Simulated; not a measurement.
# GaP: Zn on a Ga site

Level of theory: PBE, collinear spin where a state has unpaired electrons to hold, scalar-relativistic; plane waves to 420 eV (PAW set soft_2), k-mesh 2×2×2 shifted by half a step.

The relaxed host crystal (Kohn–Sham gap 1.58 eV over the whole zone):

```xyz
2
Lattice="0.0000 2.7526 2.7526 2.7526 0.0000 2.7526 2.7526 2.7526 0.0000" Properties=species:S:1:pos:R:3 pbc="T T T"
Ga    0.0000    0.0000    0.0000
P     1.3763    1.3763    1.3763
```

Supercell of 32 atoms, rows of the matrix [[1,1,-3],[1,1,1],[1,-3,1]] times the cell vectors; Zn on a Ga site at (0.000, 0.000, 0.000) in fractions of the cell above. Atoms are relaxed at the host's cell; charged cells sit in a uniform background.

The defect was relaxed in the charges 0, -1. Distances from the Zn atom (Å), by shell of the perfect crystal:

| shell | perfect crystal | state A | state B |
| --- | --- | --- | --- |
| 4 P | 2.38 | 2.37 | 2.38 |

| state | moment of the cell (μB) | moment on Zn (μB) | gap of the cell on the mesh (eV) | carriers |
| --- | --- | --- | --- | --- |
| A | 0.00 | 0.00 | 2.11 | none in the bands |
| B | 0.49 | 0.02 | 0.00 | in a band of the host or near its edge |

On this mesh the host's own supercell has a gap of 2.30 eV.

**Question.** Which state has which charge?

**Answer.** A has charge -1; B has charge 0.

At charge 0 a carrier lies in a band of the host or at its edge (levels aligned by the semicore states), so it isn't shown to be bound to the defect (semilocal functionals spread carriers too far and can miss a bound one), and no level is taken from that state.

**Question.** Where are the charge-transition levels, and which charge is stable?

**Answer.** No transition between neighbouring charges can be given. At the valence band top the charges 0 and -1 tie once band filling is counted. Lowest charge for a Fermi level at mid gap: -1, at the conduction band bottom: -1 (among the charges 0, -1). With the Fermi level at the valence band top the state -1 costs 1.03 eV, and 0.24 eV with the Fermi level at mid gap, which lies 0.79 eV above the valence band top; atoms are taken from and to the elements' standard states.

No formation energy is given for the neutral state, since the neutral cell holds a carrier in a band.

Caveats: semilocal functionals make gaps too small, which shifts levels too; small supercell, so energies and levels can be off by tenths of an eV; the atoms kept the symmetry of the start, so a distorted state could lie lower; the program doubts the potential alignment, as is usual in cells this small.

Cost: 6 of the runs behind this needed 0.99 to 39 s of wall time each (median 6.5 s), on 8 threads of Arm Neoverse V1. Among them: PBE cell relaxation (2 atoms), 1.6 s; PBE phonon run, 5.9 s; PBE single point (32 atoms), 7 s; PBE relaxation (2 runs, 32 atoms), 24 to 39 s each. Launch command: `dft run input.yaml --threads 8 --pin off --max-ram 16384MiB --backend cpu --events-out ev --progress --plain --runs-dir out`. The times give a sense of scale, and aren't a controlled comparison. The machines were shared with other jobs. The program was a development build.
